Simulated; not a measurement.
The system is NbAl3.

```
Nb Al
1.0
    -1.91698    1.91698    4.29245
     1.91698   -1.91698    4.29245
     1.91698    1.91698   -4.29245
Nb Al
1 3
Direct
  0.00000 0.00000 0.00000
  0.25000 0.75000 0.50000
  0.75000 0.25000 0.50000
  0.50000 0.50000 0.00000
```

The cell comes from a database or a generator and needn't be the stable form of this composition.

Base run:

```yaml
Program: an electronic-structure code
Functional: PBEsol
Potentials_or_basis: all-electron LAPW, scalar-relativistic
Cutoff: 190 eV
Density_cutoff: 758 eV
Basis_error_allowed: 0.002 eV/atom
k_mesh: 10 × 10 × 10
Occupations: fermi-dirac, width 0.05 eV
Spin: no spin polarisation
```

Its results: pressure -1.0 GPa.

**Question.** The run is repeated on the same cell with these changes: potentials or basis from all-electron LAPW, scalar-relativistic to all-electron LAPW, non-relativistic. What comes out?

**Answer.** Pressure -0.6 GPa.

Caveats: relativity is left out, which matters for the heavier elements (some runs).

Not every run made on this cell is shown here.

Cost: two timed runs behind this (PBEsol band structure; inputs of 4 atoms) needed 28 s of wall time each, on 2 threads of Arm Neoverse V1. The hosts were shared, so the times are rough. The program was a development build.
